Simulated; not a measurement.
NaHF2 (started from an entry of an open crystallographic database) with hydrogen sites as listed, relaxed with r2SCAN+rVV10. Space group R-3m (No. 166), trigonal; a = 3.395 Å, c = 13.708 Å in the conventional setting, 11.41 Å³ an atom. Around Na lie 6 F at 2.27 Å; around H lie 2 F at 1.13 Å; around F lie 1 H at 1.13 Å and 3 Na at 2.27 Å.

The axes x, y and z are those of this cell:
```yaml
crystal:
  lattice:
    - [1.69772, 0.98018, 4.56924]
    - [-1.69772, 0.98018, 4.56924]
    - [0.00000, -1.96035, 4.56924]
  atoms:
    - { symbol: Na, position: [0.00000, 0.00000, 0.00000] }
    - { symbol: H, position: [0.50000, 0.50000, 0.50000] }
    - { symbol: F, position: [0.41724, 0.41724, 0.41724] }
    - { symbol: F, position: [0.58276, 0.58276, 0.58276] }
```

Unstrained: PBE gives an indirect gap of 7.137 eV, from T to Γ; the least direct gap is 7.308 eV at Γ. r2SCAN gives an indirect gap of 7.881 eV, from T to Γ; the least direct gap is 7.973 eV at Γ. HSE06 gives a direct gap of 9.315 eV at Γ. Meshes: PBE 8×8×8, r2SCAN 8×8×8, HSE06 6×6×6. Strains are changes of length per length, and xy shears are angles. After each strain the atoms were relaxed again with r2SCAN+rVV10 within the symmetry that the strain leaves, so tilts or polar shifts that break it weren't tested; points keep the names that they have in the unstrained zone. (Simulation; spin polarisation is off.)

(1) Apply xy shear, engineering strain (angle) -2.02 %. How far does the gap move, against the unstrained cell?

(2) Apply uniaxial +3.89 % along z, other directions held. How far does the gap move, against the unstrained cell?

(3) Apply epitaxial -5.29 % in the xy plane, free normal strain +3.26 %. How far does the gap move, against the unstrained cell?

(4) Apply isotropic -3.98 % on every length. How far does the gap move, against the unstrained cell?

(5) Order the strained cells by their HSE06 gap, smallest first.
A. xy shear, engineering strain (angle) -2.02 %
B. epitaxial -5.29 % in the xy plane
C. isotropic -3.98 % on every length
D. uniaxial +3.89 % along z, other directions held

## Answers

(1) PBE: the gap goes from 7.137 to 7.119 eV (-0.018 eV). r2SCAN: the gap goes from 7.881 to 7.863 eV (-0.018 eV). HSE06: the gap goes from 9.315 to 9.313 eV (-0.002 eV).

(2) PBE: the gap goes from 7.137 to 6.970 eV (-0.167 eV). r2SCAN: the gap goes from 7.881 to 7.735 eV (-0.146 eV). HSE06: the gap goes from 9.315 to 9.183 eV (-0.132 eV); it turns from direct (Γ) to indirect (T → Γ).

(3) PBE: the gap goes from 7.137 to 7.374 eV (+0.237 eV). r2SCAN: the gap goes from 7.881 to 8.139 eV (+0.258 eV). HSE06: the gap goes from 9.315 to 9.629 eV (+0.314 eV); it turns from direct (Γ) to indirect (T → Γ).

(4) PBE: the gap goes from 7.137 to 7.593 eV (+0.456 eV). r2SCAN: the gap goes from 7.881 to 8.317 eV (+0.436 eV). HSE06: the gap goes from 9.315 to 9.769 eV (+0.454 eV).

(5) D (9.18 eV), A (9.31 eV), B (9.63 eV), C (9.77 eV).

Wall times with 4 atoms in the input: PBE single point (5 runs), 0.9 to 2.8 s each; r2SCAN single point (5 runs), 2 to 7.3 s each; HSE06 single point (5 runs), 29 to 57 s each. They ran on 4 threads of Arm Neoverse V1. Launch command: `dft run input.yaml --threads 4 --pin off --max-ram 4608MiB --backend cpu --events-out ev --progress --plain --runs-dir out`. This isn't a like-for-like benchmark. The hosts were shared, so the times are rough. The program was a development build.
